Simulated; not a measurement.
All numbers below come from DFT PBE, scalar-relativistic, plane waves, PAW. All cells share a 420 eV cutoff and Γ-centred k meshes spaced at most about 0.3 Å⁻¹ (about 0.25 or finer for metals, 2π included). No spin polarisation.

All energies are static (0 K, no zero-point motion).

Task: Order these relaxed structures of BeAu by energy, lowest first, with the energy over the lowest of them.
A.

```cif
data_structure
_symmetry_space_group_name_H-M 'P6/mmm'
_symmetry_Int_Tables_number 191
_cell_length_a 2.7685
_cell_length_b 2.7685
_cell_length_c 4.6918
_cell_angle_alpha 90.000
_cell_angle_beta 90.000
_cell_angle_gamma 120.000
_cell_volume 31.14
loop_
_atom_site_label
_atom_site_type_symbol
_atom_site_symmetry_multiplicity
_atom_site_Wyckoff_symbol
_atom_site_fract_x
_atom_site_fract_y
_atom_site_fract_z
_atom_site_occupancy
Be1 Be 1 a 0.00000 0.00000 0.00000 1
Au1 Au 1 b 0.00000 0.00000 0.50000 1
```

B.

```cif
data_structure
_symmetry_space_group_name_H-M 'F-43m'
_symmetry_Int_Tables_number 216
_cell_length_a 5.2090
_cell_length_b 5.2090
_cell_length_c 5.2090
_cell_angle_alpha 90.000
_cell_angle_beta 90.000
_cell_angle_gamma 90.000
_cell_volume 141.34
loop_
_atom_site_label
_atom_site_type_symbol
_atom_site_symmetry_multiplicity
_atom_site_Wyckoff_symbol
_atom_site_fract_x
_atom_site_fract_y
_atom_site_fract_z
_atom_site_occupancy
Be1 Be 4 d 0.25000 0.25000 0.75000 1
Au1 Au 4 a 0.00000 0.00000 0.00000 1
```

Result: B (0 meV/atom), A (220 meV/atom). Forms: B zinc blende type, F-43m; A P6/mmm. Counting all near atoms (those within 1.25 times the shortest distance at each site; a plus sign parts nearer from farther groups): B has Be 4, Au 4; A has Be 2+6, Au 2+6. Both come from invented guesses. The lowest form computed isn't among them: it has the FeSi (B20) type, space group P2_13 (No. 198), 13.1 Å³/atom, is reached from a Materials Project cell and lies 0.44 eV/atom below the best shown. Even the lowest of the cells shown lies +0.30 eV/atom against the elements.

These runs have no spin–orbit coupling, which can matter for Au. Cells relaxed within their symmetry can be saddle points. Some types were kept out of the candidates beforehand, so the set may lack a known form.
